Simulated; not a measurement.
**MnIr: the effect of functional**

Crystal: MnIr.

```xyz
2
Lattice="2.6703 0.0000 0.0000 0.0000 2.6703 0.0000 0.0000 0.0000 3.5686" Properties=species:S:1:pos:R:3 pbc="T T T"
Ir    0.0000    0.0000    0.0000
Mn    1.3351    1.3351    1.7843
```

The cell isn't the ideal one: volume scaled by 0.94.

Alike in all runs:

| Property | Result |
| --- | --- |
| Program | unnamed code |
| Task | single point |
| Potentials or basis | all-electron LAPW, scalar-relativistic |
| Basis error allowed | 0.001 eV/atom |
| k mesh | 10 × 10 × 7 |
| Occupations | fermi-dirac, width 0.05 eV |
| Spin | collinear spin, ferromagnetic start |
| Starting moments | [0.6, 4.0] μB |

Task: One run gave: pressure 22.4 GPa; moment 3.08 μB. Which functional did it use?
A. r2SCAN
B. PBEsol
C. LDA

Result: A.

```csv
functional,cutoff,pressure (GPa),moment (μB)
LDA,294 eV (chosen from the basis error),-14.8,1.04
PBEsol,295 eV (chosen from the basis error),-6.8,1.20
r2SCAN,295 eV (chosen from the basis error),22.4,3.08
```

Caveats: the starting moments weren't kept (some runs); the moment fell far below its start of 4 μB, so a state of higher moment may lie lower in energy (some runs).

Wall-clock times with 2 atoms in the input: LDA single point, 31 s; PBEsol single point, 38 s; r2SCAN single point, 62 s. They ran on 2 threads of Arm Neoverse V2. The times give a sense of scale, and aren't a controlled comparison. The hosts were shared, so the times are rough. The program was a development build.
